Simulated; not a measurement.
## Magnetic orders of MnPt

Theory: DFT PBE, scalar-relativistic, plane waves, PAW.

```xyz
2
Lattice="2.8300 0.0000 0.0000 0.0000 2.8300 0.0000 0.0000 0.0000 3.6600" Properties=species:S:1:pos:R:3 pbc="T T T"
Mn    0.0000    0.0000    0.0000
Pt    1.4150    1.4150    1.8300
```

```
plane-wave cutoff                               : 420 eV
Γ-centred k-mesh                                : 14×14×12
occupation rule                                 : Gaussian smearing, 0.1 eV
list of starting moments (μB, in atom order)    : 4 0
check for lower electronic states after the SCF : off
```

Each order was relaxed in cell and atoms. A propagation vector, in units of the reciprocal vectors, doubles the cell, which takes an equally dense mesh. Spin–orbit coupling is left out, which for heavy magnetic ions can matter as much as these differences. Site moments are spin moments in atom-centred spheres that scale with the neighbour distance. The states are those that the runs reached from these starts; a lower one can exist.

Q: Starts tried: no spin; ferromagnetic; antiferromagnetic, doubled cell, propagation vector (0, 1/2, 0). Which state comes out lowest, and what are the moments?

A: The lowest state is antiferromagnetic, reached from the start “antiferromagnetic, doubled cell, propagation vector (0, 1/2, 0)”, with site moments (μB) Mn +3.71, Mn -3.71.

| start | ends | energy above lowest (meV/atom) | site moments (μB) | gap on mesh (eV) | volume (Å³/atom) |
| --- | --- | --- | --- | --- | --- |
| no spin | non-magnetic | 417 | none over 0.05 | metal | 13.20 |
| ferromagnetic | ferromagnetic | 93.8 | Mn +3.88, Pt +0.43 | metal | 15.13 |
| antiferromagnetic, doubled cell, propagation vector (0, 1/2, 0) | antiferromagnetic | 0.00 | Mn +3.71, Mn -3.71 | metal | 14.75 |

Time and hardware: 3 timed runs behind this (PBE cell relaxation; inputs of 2 to 4 atoms) took 65 s to 2.9 min of wall time each, on one thread of Arm Neoverse V1. Launch command: `dft run input.yaml --threads 1 --pin off --max-ram 2560MiB --backend cpu --events-out ev --progress --plain --runs-dir out`. The hosts were shared, and the program was a development build.
